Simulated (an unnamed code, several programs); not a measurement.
A 9-atom cell of K2TiCl6 started from a crystallographic database, relaxed with PBE in the unnamed code (plane waves, PAW): space group Fm-3m (No. 225), cubic; conventional cell a = 10.039 Å, 28.11 Å³ an atom. K is surrounded by 12 Cl at 3.55 Å; Ti is surrounded by 6 Cl at 2.36 Å; Cl is surrounded by 1 Ti at 2.36 Å and 4 K at 3.55 Å. The cell was then scaled with its shape and fractional coordinates held, which makes it stiffer than a relaxed compression. Calculated for a static, non-magnetic cell.

```tsv
V (Å³/atom)	E (meV/atom)
26.420	12.43
28.106	0.00
28.949	2.52
29.792	9.70
```

Problem. Pass a cubic E = c₀ + c₁u + c₂u² + c₃u³, with u = V − 28.317 Å³, through these points.

Solution. c₀ = 0.15, c₁ = +1.491, c₂ = 3.739, c₃ = -0.2427 (meV and Å³).

Problem. Where is the minimum, and what bulk modulus follows?

Solution. dE/du = 0 at u = -0.196, so V₀ = 28.12 Å³. B = V₀ d²E/dV² = 28.12 × (2c₂ + 6c₃u) = 28.12 × 7.763 = 218 meV/Å³, and 1 meV/Å³ is 0.16022 GPa: 35 GPa. A third-order Birch-Murnaghan fit to all five points gives 28.12 Å³ and 35 GPa.

Problem. Predict the energy and the pressure at the withheld volume, 27.263 Å³.

Solution. With u = -1.054: E ≈ 3.02 meV and P = −dE/dV ≈ +1.15 GPa. The run gives 2.97 meV and, from its stress, +1.15 GPa.

Timing: 5 of the runs behind this (PBE single point; inputs of 9 atoms) took 2 to 2.2 s of wall time each (median 2.1 s), on 2 threads of Arm Neoverse V2. Launch command: `dft run input.yaml --threads 2 --pin off --max-ram 3686MiB --backend cpu --events-out ev --progress --plain --runs-dir out`. The hosts were shared with other jobs. The unnamed code was a development build.
